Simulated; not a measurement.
Input and command of a calculation (plane waves; scalar-relativistic PAW potentials unless the input names others):

```yaml
crystal:
  lattice:
    - [2.7919535831, -5.0929400371, 0.0]
    - [2.7919535831, 5.0929400371, 0.0]
    - [0.0, 0.0, 4.6133751738]
  atoms:
    - { symbol: Ti, position: [0.1777733008, 0.8222266992, 0.75] }
    - { symbol: Ti, position: [0.8222266992, 0.1777733008, 0.25] }
    - { symbol: Ti, position: [0.1680345156, 0.3148793253, 0.75] }
    - { symbol: Ti, position: [0.3148793253, 0.1680345156, 0.25] }
    - { symbol: Ti, position: [0.8319654844, 0.6851206747, 0.25] }
    - { symbol: Ti, position: [0.6851206747, 0.8319654844, 0.75] }
    - { symbol: Sn, position: [0.6678636984, 0.3321363016, 0.75] }
    - { symbol: Sn, position: [0.3321363016, 0.6678636984, 0.25] }
basis:
  ecutwfc: 420
  ecutrho_ratio: 8
kpoints:
  mp_grid: { grid: [8, 8, 8] }
hamiltonian:
  xc: pbe
scf:
  occupations: { method: gaussian, width: 0.1 }
  lower_state_search: standard
output:
  forces: true
  eigenvalues: true
  stress: true
```

```bash
dft run input.yaml --threads 2 --pin off --max-ram 5120MiB --backend cpu --events-out ev --progress --plain --runs-dir out
```

Abridged log:
```
Pseudopotentials: kind: paw
Pseudopotential: Ti, paw, valence charge 12, recommended cutoff 420 eV (normal)
Pseudopotential: Sn, paw, valence charge 14, recommended cutoff 420 eV (normal)
Functional definition: PBE
Crystal: 8 atoms, lattice volume = 131.197 Å³
Basis set: ecut = 420 eV, 2563 PW (Γ), exchange–correlation on 120×120×90 points (8 copies of the dense FFT grid, shifted against one another)
Bands: 60, of which v1, the nominal top of the filled ones, is band 50 counted from 1 (49 counted from 0)
Symmetry: 8 space group operations
Space group: Cmcm (ITA 63), of the structure as read, at distance tolerance 5.1e-5 Å
k-points: 105 of 512
Initial density: superposition of atomic densities (neutral atoms: chi_scale 0, normalization atom), corrected by the library's trained network
Initial wavefunctions: pseudopotential atomic-orbital guess
Functional: x = pbe(κ = 0.804, μ = 0.21951497), c = pbe(β = 0.06672455)
SCF iter   1: F=—  HF=-27048.351238 eV  |F-HF|=—  |Δ(HF+E_count)|=         —  Δρ=4.09e-3  dr2=1.52e-2  ethr=1.77e-3  ⟨swp⟩=6.7  Hψ=25569  notcnv=0
SCF iter   2: F=—  HF=-27048.349818 eV  |F-HF|=—  |Δ(HF+E_count)|=   1.42e-3  Δρ=2.28e-3  dr2=5.07e-3  ethr=1.52e-5  ⟨swp⟩=2.1  Hψ=8618  notcnv=0  defer=1
SCF iter   3: F=—  HF=-27048.349376 eV  |F-HF|=—  |Δ(HF+E_count)|=   4.41e-4  Δρ=4.95e-4  dr2=2.94e-4  ethr=5.07e-6  ⟨swp⟩=2.3  Hψ=8729  notcnv=0  defer=1
SCF iter   4: F=—  HF=-27048.349353 eV  |F-HF|=—  |Δ(HF+E_count)|=   2.30e-5  Δρ=1.75e-4  dr2=4.83e-5  ethr=2.94e-7  ⟨swp⟩=2.9  Hψ=11848  notcnv=0  defer=1
SCF iter   5: F=—  HF=-27048.349417 eV  |F-HF|=—  |Δ(HF+E_count)|=   6.36e-5  Δρ=3.86e-5  dr2=3.10e-6  ethr=4.83e-8  ⟨swp⟩=2.0  Hψ=7501  notcnv=0  defer=1
SCF iter   6: F=—  HF=-27048.349416 eV  |F-HF|=—  |Δ(HF+E_count)|=   5.61e-7  Δρ=1.18e-5  dr2=1.42e-7  ethr=3.10e-9  ⟨swp⟩=2.0  Hψ=7745  notcnv=0  defer=1
SCF iter   7: F=-27048.349416 eV  HF=-27048.349416 eV  |F-HF|=5.84e-9  |Δ(HF+E_count)|=   1.71e-8  Δρ=2.76e-6  dr2=1.02e-8  ethr=1.00e-10  ⟨swp⟩=10.1  Hψ=23607  notcnv=0
SCF 1 converged in 7 iterations: F = -27048.349416 eV  dr2 = 1.02e-8
SCF converged after 7 iterations
Free energy (F): -27048.349416 eV
Harris-Foulkes:  -27048.349416 eV  (|F-HF|=5.84e-9)
Internal energy: -27048.317089 eV  (E = F + TS)
E sigma→0 (E₀):  -27048.333253 eV
Entropy (-TS):   -0.032327 eV (-4.041 meV/atom)
Fermi energy:    15.576770 eV
--- Forces (eV/Å), atoms counted from 1 ---
  atom   1  Ti     0.00000000     0.00022536     0.00000000
  atom   2  Ti     0.00000000    -0.00022536     0.00000000
  atom   3  Ti    -0.00269593    -0.00224873     0.00000000
  atom   4  Ti    -0.00269593     0.00224873     0.00000000
  atom   5  Ti     0.00269593     0.00224873     0.00000000
  atom   6  Ti     0.00269593    -0.00224873     0.00000000
  atom   7  Sn     0.00000000     0.00323815     0.00000000
  atom   8  Sn     0.00000000    -0.00323815     0.00000000
--- Stress (GPa, compression-positive) ---
       13.229848       0.000000       0.000000
        0.000000      13.291815       0.000000
        0.000000       0.000000      13.259011
  P = ⅓ Tr σ = 13.2602 GPa (132.602 kbar)
```

Apart from outputs, empty bands and the relaxation, which only the reference makes, the input differs from a reference run on usual settings in basis.ecutrho_ratio: not typed → 8; scf.lower_state_search: not typed → "standard". The reference, at the same geometry, ended its own course with pressure 13.26 GPa, largest force 0.003 eV/Å, no gap on the mesh. This run converged in 7 SCF iterations with an energy at zero smearing within 0.01 meV/atom of the reference's, pressure 13.26 GPa, largest force 0.004 eV/Å, no gap on the mesh.

The run took 20 s on 2 threads of Arm Neoverse V2, with other jobs on the host, peak memory 0.91 GiB.